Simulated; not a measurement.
## ZnCdS2 (P-4m2) at 2 levels of theory

One geometry, relaxed with PBE; plane waves with PAW potentials, scalar-relativistic. No spin polarisation. Gaps are the least over mesh and band path; pressure is positive in compression.

Space group P-4m2 (No. 115). a = 3.994 Å, b = 3.994 Å, c = 5.750 Å, α = 90.00°, β = 90.00°, γ = 90.00°
```
atom  site  symmetry       x       y       z
  Zn    1d      -4m2  0.0000  0.0000  0.5000
  Cd    1b      -4m2  0.5000  0.5000  0.0000
   S    2g      2mm.  0.5000  0.0000  0.2750
```

```tsv
level	cutoff (eV)	k mesh	gap (eV)	pressure (GPa)
PBE	420	8×8×6	1.37	0.0
```

What comes out on the same cell with r2SCAN?

```csv
level,cutoff (eV),k mesh,gap (eV),pressure (GPa)
r2SCAN,500,8×8×6,1.85,-1.8
```

It was relaxed from a Materials Project cell.

Run times: 3 of the runs behind this (inputs of 4 atoms) took 71 s to 2.8 min of wall time each, on one thread of Arm Neoverse V2. The hosts were shared, and the program was a development build.
